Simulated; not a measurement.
A trial cell of AlGaN₂, before relaxation:

```
Al Ga N
1.0
    -2.14680    2.25288    3.44235
     2.14680   -2.25288    3.44235
     2.14680    2.25288   -3.44235
Al Ga N
1 1 2
Direct
  0.50000 0.50000 0.00000
  0.00000 0.50000 0.50000
  0.00000 0.84579 0.84579
  0.00000 0.15421 0.15421
```

Level of theory: DFT PBE, scalar-relativistic, plane waves, PAW. Cutoff 420 eV, Gaussian smearing, Γ-centred meshes. Cell and atoms relax first on a coarse mesh and then on a finer one. In between, the cell is made exact in the group found at 0.06 Å. In metals the finer mesh still leaves noise of several meV/atom or more. The steps can't lower the symmetry of their start. No spin polarisation in the relaxation; trial moments died out in a coarse test.

A guess keeps its type if space group and coordination stay and the shape of the cell changes little (axis ratios within about 15 %, angles within 6°); the volume may change.

Question: Does it keep its structure type, or change into something else?

Answer: It doesn't keep its type. The symmetry stays Immm (No. 71). The volume per atom stays near 16.6 Å³. The shortest distance goes from 1.32 Å (N–N) to 1.21 Å (N–N). Counting neighbours within 15 % of an atom's shortest distance, the start has Al 2, Ga 2, N 2 and the end Al 6, Ga 4, N 1. In detail, at the end Al has 4 N at 2.31 Å and 2 Ga at 2.54 Å; around Ga lie 2 N at 2.32 Å and 2 Al at 2.54 Å; around N lie 1 N at 1.21 Å, 2 Al at 2.31 Å and 1 Ga at 2.32 Å.

```cif
data_structure
_symmetry_space_group_name_H-M 'Immm'
_symmetry_Int_Tables_number 71
_cell_length_a 4.4583
_cell_length_b 5.0843
_cell_length_c 5.8511
_cell_angle_alpha 90.000
_cell_angle_beta 90.000
_cell_angle_gamma 90.000
_cell_volume 132.63
loop_
_atom_site_label
_atom_site_type_symbol
_atom_site_symmetry_multiplicity
_atom_site_Wyckoff_symbol
_atom_site_fract_x
_atom_site_fract_y
_atom_site_fract_z
_atom_site_occupancy
Al1 Al 2 b 0.50000 0.00000 0.00000 1
Ga1 Ga 2 c 0.00000 0.00000 0.50000 1
N1 N 4 i 0.00000 0.00000 0.10374 1
```

Formation energies are uncorrected and refer to the elements' standard structures at the same level (N₂ as a molecule).

Question: At what energy does it end?

Answer: +0.68 eV/atom. A positive value: parting into the elements would lower its energy.

The last run used a 14×14×14 mesh for its 4-atom cell and Gaussian smearing of 0.10 eV. Symmetry constrained the relaxation, so the result can be a saddle point. Another cell of AlGaN2 relaxed alike, in P3m1 (a Materials Project cell), lies 1.57 eV/atom lower, so this cell isn't the stable form at this level.

Wall times with 4 atoms in the input, where recorded: PBE single point (3 runs), 1.8 to 6 s each; PBE cell relaxation (3 runs), 15 to 58 s each. They ran on one thread of Intel Xeon 6975P-C (Granite Rapids). Launch command: `dft run input.yaml --threads 1 --pin off --max-ram 2560MiB --backend cpu --events-out ev --progress --plain --runs-dir out`. This isn't a like-for-like benchmark. The hosts were shared, and the program was a development build.
